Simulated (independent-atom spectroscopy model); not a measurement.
Simulated microprobe data: single-scattering Monte Carlo (8000 tracks, Dirac elastic cross sections, Joy-Luo stopping), k-ratios against notional pure-element standards, absorption on the way out, no fluorescence or Coster-Kronig feeding. H to Be give no line.

**Question.** At 20 keV and take-off angle 40° a compound of density 3.233 g/cm³ gives the k-ratios Rb Lα 0.578, As Lα 0.195. It holds only these elements. What is its simplest formula?

**Answer.** The composition follows by iterating the matrix correction: Rb₃As, with mass fractions Rb 77.4 %, As 22.6 %. The matrix corrections, mass fraction over k-ratio, are Rb 1.34, As 1.16; the escaping fractions of the generated X-rays are Rb 0.52, As 0.52.

Run: 0.91 s of CPU time on 1 thread of Intel(R) Xeon(R) Processor @ 2.60GHz (shared host), peak memory 0.87 GiB. The time includes the standards where they had not yet been cached.
